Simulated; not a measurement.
TiNi: strain energy, fitted

TiNi, Pm-3m, a = 2.989 Å. The structure is a COD entry; whether it is the stable form wasn't checked. The program: r2SCAN, PAW, 500 eV, Γ-centred 18×18×18 mesh on 2 atoms, Gaussian smearing 0.10 eV; no spin polarisation. Series: equal strain along all axes, cell held, atoms fixed by symmetry; x is the strain in per cent. y is the free energy over the unstrained cell, V0 = 13.349 Å³/atom.

```tsv
x (%)	y (meV/atom)
-4.5	?
-3.0	63.33
-1.5	14.80
0.0	0.00
1.5	14.47
3.0	54.22
4.5	115.71
```

Fit y = c2 x² + c3 x³ to the other rows, turn c2 into a modulus, and predict the missing energy.

Least squares on the rows shown. y = 6.5120 x² − 0.17574 x³. In eV per unit strain² c2 is 65.12; the stiffness is B for this strain (E = 9/2 B V0 ε², shape held): 2 × 65.12 × 160.2 / (9 × 13.349) = 174 GPa. The unstrained cell keeps some stress along the strain, worth a slope of 0.36 meV/atom per %, which the form leaves out. At x = -4.5 the fit asked for gives 147.88 meV/atom. The run gave 150.58 meV/atom, so the fit is 2.70 meV/atom too low, 1.8 % of the span of the series, against an rms of 0.32 meV/atom on the fitted rows. The row lies outside the fitted range. With a term in x⁴ added, a fit to the same known rows predicts 146.32 meV/atom, further off still.

Spin polarisation was left out, and a magnetic state may lie lower.

Cost: 7 of the runs behind this (r2SCAN single point; inputs of 2 atoms) needed 9.5 to 14 s of wall time each (median 11 s), on one thread of Arm Neoverse V2 or Intel Xeon Platinum 8488C (Sapphire Rapids). Launch command: `dft run input.yaml --threads 1 --pin off --max-ram 2560MiB --backend cpu --events-out ev --progress --plain --runs-dir out`. The hosts were shared with other jobs. The program was a development build.
